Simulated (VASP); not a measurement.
# Si2N2O (Sinoite) (Cmc2_1) in VASP: a series of runs

Runs on Si2N2O (Sinoite). Level: PBEsol. Tasks: single point.

Program: VASP 6.6.1. These are calculated values, not measurements. Logs are shortened: lines on timing, memory, paths and dates and some standing lists are left out, and cuts for length are marked.

## Step 1: The structure

The structure is orthorhombic, space group Cmc2_1 (No. 36). The conventional cell has a = 8.869 Å, b = 5.493 Å, c = 4.849 Å, α = 90.00°, β = 90.00°, γ = 90.00°. Si (site symmetry 1) is surrounded by 1 O at 1.65 Å and 3 N at 1.67 to 1.76 Å. Around O (site symmetry m) lie 2 Si at 1.65 Å. N (site symmetry 1) has 3 Si at 1.67 to 1.76 Å as nearest neighbours.

## Step 2: Single point, PBEsol

The input, INCAR:

```
  PREC = Normal
  ENCUT = 450
  EDIFF = 1E-7
  ISMEAR = 0
  SIGMA = 0.05
  LREAL = F
  LASPH = T
  NELM = 100
  ALGO = Normal
  ISIF = 2
  LWAVE = F
  LCHARG = F
  GGA = PS
  NBANDS = 35
  ADDGRID = F
```

The input, KPOINTS:

```
Automatic mesh
0
Gamma
  3 3 3
```

The input, POSCAR:

```
Si2N2O
1.0
    4.4345000000     -2.7465000000      0.0000000000
    4.4345000000      2.7465000000      0.0000000000
    0.0000000000      0.0000000000      4.8490000000
Si O N
4 2 4
Direct
    0.0278000000      0.3338000000      0.2310000000
    0.9722000000      0.6662000000      0.7310000000
    0.6662000000      0.9722000000      0.2310000000
    0.3338000000      0.0278000000      0.7310000000
    0.7875000000      0.2125000000      0.2700000000
    0.2125000000      0.7875000000      0.7700000000
    0.0913000000      0.3441000000      0.8760000000
    0.9087000000      0.6559000000      0.3760000000
    0.6559000000      0.9087000000      0.8760000000
    0.3441000000      0.0913000000      0.3760000000
```

Potentials or basis: VASP PAW PBE potentials, release 64 (Si, O, N).

Command:

```bash
$ cat potpaw_PBE.64/Si/POTCAR potpaw_PBE.64/O/POTCAR potpaw_PBE.64/N/POTCAR > POTCAR
$ mpirun -np 1 vasp_std > vasp.out
```

OUTCAR:

```text
PREC = Normal
   ENCUT = 450
   EDIFF = 1E-7
   ISMEAR = 0
   LREAL = F
   LASPH = T
   NELM = 100
   ISIF = 2
   GGA = PS

 Found      8 irreducible k-points:

 Following reciprocal coordinates:
            Coordinates               Weight
  0.000000  0.000000  0.000000      1.000000
  0.333333 -0.000000  0.000000      4.000000
  0.333333  0.333333  0.000000      2.000000
 -0.333333  0.333333  0.000000      2.000000
  0.000000  0.000000  0.333333      2.000000
  0.333333 -0.000000  0.333333      8.000000
   k-points           NKPTS =      8   k-points in BZ     NKDIM =      8   number of bands    NBANDS=     35
   number of dos      NEDOS =    301   number of ions     NIONS =     10
   total plane-waves  NPLWV =  21952
   dimension x,y,z NGX =    28 NGY =   28 NGZ =   28
   dimension x,y,z NGXF=    56 NGYF=   56 NGZF=   56
   ions per type =               4   2   4
   NGX,Y,Z   is equivalent  to a cutoff of   8.92,  8.92,  9.60 a.u.
   NGXF,Y,Z  is equivalent  to a cutoff of  17.85, 17.85, 19.20 a.u.
 SYSTEM =  unknown system
   PREC   = normal    normal or accurate (medium, high low for compatibility)
   ISTART =      0    job   : 0-new  1-cont  2-samecut
   ICHARG =      2    charge: 1-file 2-atom 10-const
   ISPIN  =      1    spin polarized calculation?
   LNONCOLLINEAR =      F non collinear calculations
   LSORBIT =      F    spin-orbit coupling
   LASPH  =      T    aspherical Exc in radial PAW
   ENCUT  =  450.0 eV  33.07 Ry    5.75 a.u.   9.02  9.02  8.39*2*pi/ulx,y,z
   NELM   =    100;   NELMIN=  2; NELMDL= -5     # of ELM steps
   EDIFF  = 0.1E-06   stopping-criterion for ELM
   LREAL  =      F    real-space projection
   EDIFFG = 0.1E-05   stopping-criterion for IOM
   NSW    =      0    number of steps for IOM
   IBRION =     -1    ionic relax: 0-MD 1-quasi-New 2-CG
   NFREE  =      0    steps in history (QN), initial steepest desc. (CG)
   ISIF   =      2    stress and relaxation
   ISYM   =      2    0-nonsym 1-usesym 2-fastsym
   POTIM  = 0.5000    time-step for ionic-motion
   TEBEG  =    0.0;   TEEND  =   0.0 temperature during run
   PSTRESS=    0.0 pullay stress
   NELECT =      48.0000    total number of electrons
   NUPDOWN=      -1.0000    fix difference up-down
   EMIN   =  10.00;   EMAX   =-10.00  energy-range for DOS
   EFERMI =   0.00;   METHOD = LEGACY
   ISMEAR =     0;   SIGMA  =   0.05  broadening in eV -4-tet -1-fermi 0-gaus
   EFERMI_NEDOS =   21; number of points for ismear=-14 and -15
   IALGO  =     38    algorithm
   IMIX   =      4    mixing-type and parameters
     AMIX     =   0.40;   BMIX     =  1.00
     AMIX_MAG =   1.60;   BMIX_MAG =  1.00
  volume/ion in A,a.u.               =      11.81        79.71
  Fermi-wavevector in a.u.,A,eV,Ry     =   1.212606  2.291493 20.006192  1.470414
  Thomas-Fermi vector in A             =   2.348085
   LORBIT       =      0    0 simple, 1 ext, 2 COOP (PROOUT), +10 PAW based schemes
   GGA     = PS    functional components
   LHFCALC =     F    Hartree Fock is set to
   AEXX    =    0.0000 exact exchange contribution
   IVDW    =     0    specifies the selected vdW correction
   LEPSILON=     F    determine dielectric tensor
   LRPA    =     F    only Hartree local field effects (RPA)
 non-spin polarized calculation
 Gauss-broadening in eV      SIGMA  =   0.05
  energy-cutoff  :      450.00
  volume of cell :      118.12
 maximum number of plane-waves:      2581
   NGX = 19   NGY = 19   NGZ = 17

 number of electron      48.0000008 magnetization

 Free energy of the ion-electron system (eV)
  ---------------------------------------------------
  ext. energy  EPLUGINS =         0.00000000
  ---------------------------------------------------
  free energy    TOTEN  =       -84.82122677 eV

  energy without entropy =      -84.82122677  energy(sigma->0) =      -84.82122677

 E-fermi :   4.2757     XC(G=0): -10.0094

 val. band max:        3.9653080788   @ k =   0.0000   0.0000   0.0000
 cond. band min:       9.0645557115   @ k =   0.0000   0.0000   0.0000
 fundamental gap:      5.0992476327
 Fermi energy:         4.2756513872

 k-point     1 :       0.0000    0.0000    0.0000
  band No.  band energies     occupation
      1     -15.0655      2.00000
      2     -14.4484      2.00000
      3     -12.2877      2.00000
      4     -10.5650      2.00000
      5     -10.5301      2.00000
      6     -10.4078      2.00000
[... 27 lines left out ...]
     34      13.3749      0.00000
     35      14.0333      0.00000

 k-point     2 :       0.3333   -0.0000    0.0000
  band No.  band energies     occupation
      1     -14.8906      2.00000
      2     -14.4779      2.00000
      3     -12.2651      2.00000
      4     -11.6487      2.00000
      5     -10.2629      2.00000
      6     -10.0205      2.00000
[... 27 lines left out ...]
     34      13.5433      0.00000
     35      13.9600      0.00000

 k-point     3 :       0.3333    0.3333    0.0000
  band No.  band energies     occupation
      1     -14.7861      2.00000
      2     -14.4622      2.00000
      3     -12.8956      2.00000
      4     -10.5302      2.00000
      5     -10.5224      2.00000
      6     -10.3766      2.00000
[... 27 lines left out ...]
     34      13.7214      0.00000
     35      13.8383      0.00000

 k-point     4 :      -0.3333    0.3333    0.0000
  band No.  band energies     occupation
      1     -14.7346      2.00000
      2     -14.4744      2.00000
      3     -12.7598      2.00000
      4     -11.3890      2.00000
      5     -10.2838      2.00000
      6     -10.0600      2.00000
[... 27 lines left out ...]
     34      13.7623      0.00000
     35      13.8653      0.00000

 k-point     5 :       0.0000    0.0000    0.3333
  band No.  band energies     occupation
      1     -14.8863      2.00000
      2     -14.5760      2.00000
      3     -12.0014      2.00000
      4     -11.1307      2.00000
      5     -10.4688      2.00000
      6     -10.4504      2.00000
[... 27 lines left out ...]
     34      13.9142      0.00000
     35      14.0673      0.00000

 k-point     6 :       0.3333   -0.0000    0.3333
  band No.  band energies     occupation
      1     -14.7623      2.00000
      2     -14.5549      2.00000
      3     -11.9296      2.00000
      4     -11.3414      2.00000
      5     -10.9493      2.00000
      6     -10.4988      2.00000
[... 27 lines left out ...]
     34      13.7297      0.00000
     35      14.2766      0.00000

 [... further k-points ...]

------------------------ aborting loop because EDIFF is reached ----------------------------------------

  FORCE on cell =-STRESS in cart. coord.  units (eV):
  Direction    XX          YY          ZZ          XY          YZ          ZX
  --------------------------------------------------------------------------------------
  -------------------------------------------------------------------------------------
  Total       -0.0756903      5.6026823      0.0490262      0.0000000      0.0000000      0.0000000
  in kB       -1.0267021     75.9976451      0.6650168      0.0000000      0.0000000      0.0000000
  external PRESSURE =      25.2119866 kB  Pullay stress =       0.0000000 kB

 VOLUME and BASIS-vectors are now :
 -----------------------------------------------------------------------------
  energy-cutoff  :      450.00
  volume of cell :      118.12
      direct lattice vectors                 reciprocal lattice vectors
     4.434500000 -2.746500000  0.000000000     0.112752283 -0.182049882  0.000000000
     4.434500000  2.746500000  0.000000000     0.112752283  0.182049882  0.000000000
     0.000000000  0.000000000  4.849000000     0.000000000  0.000000000  0.206228088

 POSITION                                       TOTAL-FORCE (eV/Angst)
 -----------------------------------------------------------------------------------
      1.60352      0.84043      1.12012        -1.688244     -0.759182     -1.258232
      7.26548     -0.84043      3.54462         1.688244      0.759182     -1.258232
      7.26548      0.84043      1.12012         1.688244     -0.759182     -1.258232
      1.60352     -0.84043      3.54462        -1.688244      0.759182     -1.258232
      4.43450     -1.57924      1.30923         0.000000     -0.109844      0.135447
      4.43450      1.57924      3.73373         0.000000      0.109844      0.135447
      1.93078      0.69432      4.24772        -0.539490     -0.749250      1.190508
      6.93822     -0.69432      1.82322         0.539490      0.749250      1.190508
      6.93822      0.69432      4.24772         0.539490     -0.749250      1.190508
      1.93078     -0.69432      1.82322        -0.539490      0.749250      1.190508
 -----------------------------------------------------------------------------------
    total drift:                               -0.000000      0.000000     -0.002793

  FREE ENERGIE OF THE ION-ELECTRON SYSTEM (eV)
  ---------------------------------------------------
  free  energy   TOTEN  =       -84.8212267721 eV

  energy  without entropy=      -84.8212267721  energy(sigma->0) =      -84.82122677
```

Run time: 15 s. Hardware: 1 thread of AMD EPYC 9R45 (Zen 5), shared host; peak memory 0.13 GiB.

The run converged, but some of its settings lie outside the range that counts as converged, so its numbers aren't taken as properties of the crystal.

Results:

| Item | Value |
| --- | --- |
| Free energy | -84.8212 eV |
| Largest force | 2.238 eV/Å |
| Band gap on the k mesh | 5.10 eV, direct |

Caveat: the k mesh is coarse (spacing up to 0.45 Å⁻¹), so the values aren't converged; the cutoff is under 1.25 times the usual one of these potentials, so pressure, stress and relaxed cells hold a basis-set (Pulay) error; the PAW data sets were made with another functional, which shifts forces and pressure a little.

## Step 3: Single point, PBEsol

INCAR: that of step 2 with these lines changed.

```diff
@@ -1,4 +1,4 @@
-  PREC = Normal
+  PREC = Accurate
   ENCUT = 450
-  EDIFF = 1E-7
+  EDIFF = 0.01
   ISMEAR = 0
```

KPOINTS is that of step 2.

POSCAR is that of step 2.

Potentials or basis: VASP PAW PBE potentials, release 64 (Si, O, N).

Command:

```bash
$ cat potpaw_PBE.64/Si/POTCAR potpaw_PBE.64/O/POTCAR potpaw_PBE.64/N/POTCAR > POTCAR
$ mpirun -np 1 vasp_std > vasp.out
```

OUTCAR:

```text
PREC = Accurate
   ENCUT = 450
   EDIFF = 0.01
   ISMEAR = 0
   LREAL = F
   LASPH = T
   NELM = 100
   ISIF = 2
   GGA = PS

 Found      8 irreducible k-points:

 Following reciprocal coordinates:
            Coordinates               Weight
  0.000000  0.000000  0.000000      1.000000
  0.333333 -0.000000  0.000000      4.000000
  0.333333  0.333333  0.000000      2.000000
 -0.333333  0.333333  0.000000      2.000000
  0.000000  0.000000  0.333333      2.000000
  0.333333 -0.000000  0.333333      8.000000
   k-points           NKPTS =      8   k-points in BZ     NKDIM =      8   number of bands    NBANDS=     35
   number of dos      NEDOS =    301   number of ions     NIONS =     10
   total plane-waves  NPLWV =  46656
   dimension x,y,z NGX =    36 NGY =   36 NGZ =   36
   dimension x,y,z NGXF=    72 NGYF=   72 NGZF=   72
   ions per type =               4   2   4
   NGX,Y,Z   is equivalent  to a cutoff of  11.47, 11.47, 12.34 a.u.
   NGXF,Y,Z  is equivalent  to a cutoff of  22.95, 22.95, 24.68 a.u.
 SYSTEM =  unknown system
   PREC   = accura    normal or accurate (medium, high low for compatibility)
   ISTART =      0    job   : 0-new  1-cont  2-samecut
   ICHARG =      2    charge: 1-file 2-atom 10-const
   ISPIN  =      1    spin polarized calculation?
   LNONCOLLINEAR =      F non collinear calculations
   LSORBIT =      F    spin-orbit coupling
   LASPH  =      T    aspherical Exc in radial PAW
   ENCUT  =  450.0 eV  33.07 Ry    5.75 a.u.   9.02  9.02  8.39*2*pi/ulx,y,z
   NELM   =    100;   NELMIN=  2; NELMDL= -5     # of ELM steps
   EDIFF  = 0.1E-01   stopping-criterion for ELM
   LREAL  =      F    real-space projection
   EDIFFG = 0.1E+00   stopping-criterion for IOM
   NSW    =      0    number of steps for IOM
   IBRION =     -1    ionic relax: 0-MD 1-quasi-New 2-CG
   NFREE  =      0    steps in history (QN), initial steepest desc. (CG)
   ISIF   =      2    stress and relaxation
   ISYM   =      2    0-nonsym 1-usesym 2-fastsym
   POTIM  = 0.5000    time-step for ionic-motion
   TEBEG  =    0.0;   TEEND  =   0.0 temperature during run
   PSTRESS=    0.0 pullay stress
   NELECT =      48.0000    total number of electrons
   NUPDOWN=      -1.0000    fix difference up-down
   EMIN   =  10.00;   EMAX   =-10.00  energy-range for DOS
   EFERMI =   0.00;   METHOD = LEGACY
[... 18 lines left out ...]
  energy-cutoff  :      450.00
  volume of cell :      118.12
 maximum number of plane-waves:      2581
   NGX = 19   NGY = 19   NGZ = 17

 number of electron      48.0000001 magnetization

 Free energy of the ion-electron system (eV)
  ---------------------------------------------------
  ext. energy  EPLUGINS =         0.00000000
  ---------------------------------------------------
  free energy    TOTEN  =       -84.81754621 eV

  energy without entropy =      -84.81754621  energy(sigma->0) =      -84.81754621

 E-fermi :   4.2339     XC(G=0): -10.0442

 val. band max:        3.9402330355   @ k =   0.0000   0.0000   0.0000
 cond. band min:       9.0152044108   @ k =   0.0000   0.0000   0.0000
 fundamental gap:      5.0749713753
 Fermi energy:         4.2338879364

 k-point     1 :       0.0000    0.0000    0.0000
  band No.  band energies     occupation
      1     -15.0711      2.00000
      2     -14.4474      2.00000
      3     -12.3097      2.00000
      4     -10.5965      2.00000
      5     -10.5599      2.00000
      6     -10.4383      2.00000
[... 217 lines left out ...]
     34      13.7028      0.00000
     35      14.2733      0.00000

 [... further k-points ...]

------------------------ aborting loop because EDIFF is reached ----------------------------------------

  FORCE on cell =-STRESS in cart. coord.  units (eV):
  Direction    XX          YY          ZZ          XY          YZ          ZX
  --------------------------------------------------------------------------------------
  -------------------------------------------------------------------------------------
  Total        0.3114684      5.7245427      0.1346853      0.0000000      0.0000000      0.0000000
  in kB        4.2249167     77.6506215      1.8269407      0.0000000      0.0000000      0.0000000
  external PRESSURE =      27.9008263 kB  Pullay stress =       0.0000000 kB

 VOLUME and BASIS-vectors are now :
 -----------------------------------------------------------------------------
  energy-cutoff  :      450.00
  volume of cell :      118.12
      direct lattice vectors                 reciprocal lattice vectors
     4.434500000 -2.746500000  0.000000000     0.112752283 -0.182049882  0.000000000
     4.434500000  2.746500000  0.000000000     0.112752283  0.182049882  0.000000000
     0.000000000  0.000000000  4.849000000     0.000000000  0.000000000  0.206228088

 POSITION                                       TOTAL-FORCE (eV/Angst)
 -----------------------------------------------------------------------------------
      1.60352      0.84043      1.12012        -1.693170     -0.761106     -1.258225
      7.26548     -0.84043      3.54462         1.693170      0.761106     -1.258225
      7.26548      0.84043      1.12012         1.693170     -0.761106     -1.258225
      1.60352     -0.84043      3.54462        -1.693170      0.761106     -1.258225
      4.43450     -1.57924      1.30923         0.000000     -0.147062      0.123322
      4.43450      1.57924      3.73373         0.000000      0.147062      0.123322
      1.93078      0.69432      4.24772        -0.533038     -0.756699      1.196563
      6.93822     -0.69432      1.82322         0.533038      0.756699      1.196563
      6.93822      0.69432      4.24772         0.533038     -0.756699      1.196563
      1.93078     -0.69432      1.82322        -0.533038      0.756699      1.196563
 -----------------------------------------------------------------------------------
    total drift:                               -0.000001     -0.000000     -0.000038

  FREE ENERGIE OF THE ION-ELECTRON SYSTEM (eV)
  ---------------------------------------------------
  free  energy   TOTEN  =       -84.8175462063 eV

  energy  without entropy=      -84.8175462063  energy(sigma->0) =      -84.81754621
```

stdout:

```text
POSCAR found type information on POSCAR SiO N
 POSCAR found :  3 types and      10 ions
 scaLAPACK will be used
 -----------------------------------------------------------------------------
|                                                                             |
|                                                                             |
|     You enforced a specific xc type in the INCAR file but a different       |
|     I HOPE YOU KNOW WHAT YOU ARE DOING!                                     |
|                                                                             |
 -----------------------------------------------------------------------------

 LDA part: xc-table for (Slater+PW92), standard interpolation
 POSCAR, INCAR and KPOINTS ok, starting setup
 FFT: planning ... GRIDC
 FFT: planning ... GRID_SOFT
 FFT: planning ... GRID
 WAVECAR not read
 entering main loop
```

It took 12 s on 1 thread of AMD EPYC 9R45 (Zen 5), shared host; peak memory 0.17 GiB.

The run converged, but some of its settings lie outside the range that counts as converged, so its numbers aren't taken as properties of the crystal.

Results:

```yaml
Free_energy: -84.8175 eV
Largest_force: 2.243 eV/Å
Band_gap_on_the_k_mesh: 5.08 eV, direct
```

Caveat: the k mesh is coarse (spacing up to 0.45 Å⁻¹), so the values aren't converged; the cutoff is under 1.25 times the usual one of these potentials, so pressure, stress and relaxed cells hold a basis-set (Pulay) error; the PAW data sets were made with another functional, which shifts forces and pressure a little.

## Step 4: The reference run

An earlier run on the cell as given: functional PBE; potentials or basis VASP PAW PBE potentials, release 64 (Si, O, N); cutoff 520 eV; k mesh 6 × 6 × 6; occupations fermi-dirac, width 0.05 eV; no spin polarisation.

* Pressure: 6.2 GPa
* Largest force: 2.204 eV/Å
* Band gap on the k mesh: 5.21 eV, direct
